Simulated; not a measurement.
Bulk crystal (BaTiO3) after relaxation:

```cif
data_structure
_symmetry_space_group_name_H-M 'R3m:H'
_symmetry_Int_Tables_number 160
_cell_length_a 5.7261
_cell_length_b 5.7261
_cell_length_c 7.0689
_cell_angle_alpha 90.000
_cell_angle_beta 90.000
_cell_angle_gamma 120.000
_cell_volume 200.73
loop_
_atom_site_label
_atom_site_type_symbol
_atom_site_symmetry_multiplicity
_atom_site_Wyckoff_symbol
_atom_site_fract_x
_atom_site_fract_y
_atom_site_fract_z
_atom_site_occupancy
Ba1 Ba 3 a 0.33333 0.66667 0.67162 1
Ti1 Ti 3 a 0.33333 0.66667 0.18585 1
O1 O 9 b 0.17021 0.34042 0.31819 1
```

Miller indices refer to the conventional cell of R3m (No. 160), a = 5.726 Å, b = 5.726 Å, c = 7.069 Å, α = 90.00°, β = 90.00°, γ = 120.00°. The bulk's gap is 2.62 eV.

The (012) slab of 8 planes, 10.3 Å thick with 15 Å of vacuum as cut; outer planes BaTiO (top) and O (bottom).

Computed with an electronic-structure code, DFT PBE, scalar-relativistic, plane waves, PAW. Cutoff 420 eV; k points 7×5×1 on the computed 20-atom cell (Γ-centred); Gaussian smearing, width 0.05 eV; no spin polarisation. A dipole correction removes the field between periodic images along c.

This cut of an insulator is polar or leaves open shells, so the slab is metallic here; real surfaces compensate by reconstruction or adsorbates. The slab's middle planes relax by over 3 % too, so it holds no bulk-like region.

Results for the relaxed slab:

* Surface energy (mean of both faces): 1.74 J/m²
* Gap of the slab on the mesh: none (metal or semimetal)
* Work function: 2.15 eV (top), 6.35 eV (bottom)
* Dipole of the slab along +c, per cell: 0.54 e·Å

Relaxation lowers the energy by 2.924 J/m² a face; the largest move is 1.261 Å.

```csv
plane (bottom to top),atoms,"spacing to next, bulk (Å)",relaxed (Å),change (%),rumpling (Å)
1,O2,1.561,1.012,-35.1,0.000
2,BaTiO,1.318,2.095,+59.0,1.062
3,O2,1.561,1.174,-24.7,0.000
4,BaTiO,1.318,2.015,+52.9,0.624
5,O2,1.561,1.167,-25.2,0.000
6,BaTiO,1.318,2.010,+52.5,0.679
7,O2,1.561,1.154,-26.1,0.000
8,BaTiO,,,,0.683
```

Spin-orbit coupling is left out, which matters for the bands of heavy elements. Spin polarisation was left out, and a magnetic state may lie lower. In some of the runs charge leaks into the vacuum, so their work functions can be off.

Wall times, where recorded: PBE single point (20 atoms), 97 s on 2 threads of Arm Neoverse V2; PBE cell relaxation (5 atoms), 2 min on one thread of Arm Neoverse N1; PBE relaxation (20 atoms), 16 min on 2 threads of Arm Neoverse V2. Launch command of the longest: `dft run input.yaml --threads 2 --pin off --max-ram 5120MiB --backend cpu --events-out ev --progress --plain --runs-dir out`. The times give a sense of scale, and aren't a controlled comparison. The hosts were shared with other jobs. The program was a development build.
